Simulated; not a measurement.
## MnNi3 under changes of volume

One of the cells (11.596 Å³/atom); the others are scaled copies at fixed shape and fractional positions:

```xyz
4
Lattice="3.5930 0.0000 0.0000 0.0000 3.5930 0.0000 0.0000 0.0000 3.5930" Properties=species:S:1:pos:R:3 pbc="T T T"
Ni    1.7965    1.7965    0.0000
Ni    1.7965    0.0000    1.7965
Ni    0.0000    1.7965    1.7965
Mn    0.0000    0.0000    0.0000
```

```yaml
Program: an electronic-structure code
Functional: PBEsol
Potentials_or_basis: built-in PAW
Cutoff: "420 eV (not typed: the program's choice for these potentials)"
k_mesh: 7 × 7 × 7
Occupations: fermi-dirac, width 0.05 eV
Spin: collinear spin, ferromagnetic start
Starting_moments: "[1.0, 1.0, 1.0, 4.0] μB"
```

| volume (Å³/atom) | energy over the lowest point (meV/atom) | pressure (GPa) | moment (μB per cell) |
| --- | --- | --- | --- |
| 10.900 | 0.00 | -2.8 | 4.57 |
| 11.132 | 6.75 | -6.6 | 4.66 |
| 11.364 | ? | ? | ? |
| 11.596 | 35.28 | -13.0 | 4.81 |
| 11.828 | 55.97 | -15.7 | 4.88 |
| 12.060 | 80.29 | -18.0 | 4.94 |
| 12.292 | 107.83 | -20.0 | 5.00 |

Question: What does the run at 11.364 Å³/atom give?

Answer: Energy over the lowest point 18.71 meV/atom; pressure -10.0 GPa; moment 4.74 μB per cell.

Worked out: A Birch-Murnaghan fit of order 3 (a polynomial in V^(-2/3)) to the other rows has its minimum at 10.75 Å³/atom, just outside them, with B0 = V·E''(V) = 203 GPa and B' = 4.6. It gives 18.70 meV/atom at 11.364 Å³/atom, against the run's 18.71, and -dE/dV = -9.9 GPa, against -10.0. A parabola through the other rows of the moment, of slope 0.332 μB per Å³/atom there, gives 4.74 μB, against the run's 4.74.

Energies are extrapolated to zero smearing.

Caveats: the PAW data sets come from PBE, with cores solved anew for the run's functional, which leaves a small shift of forces and pressure.

Cost: 7 timed runs behind this (PBEsol single point; inputs of 4 atoms) needed 6.9 to 9.1 s of wall time each (median 8 s), on one thread of Intel Xeon at 2.3 GHz. Launch command: `dft run input.yaml --threads 1 --pin off --max-ram 3584MiB --backend cpu --events-out ev --progress --plain --runs-dir out`. The hosts were shared with other jobs. The program was a development build.
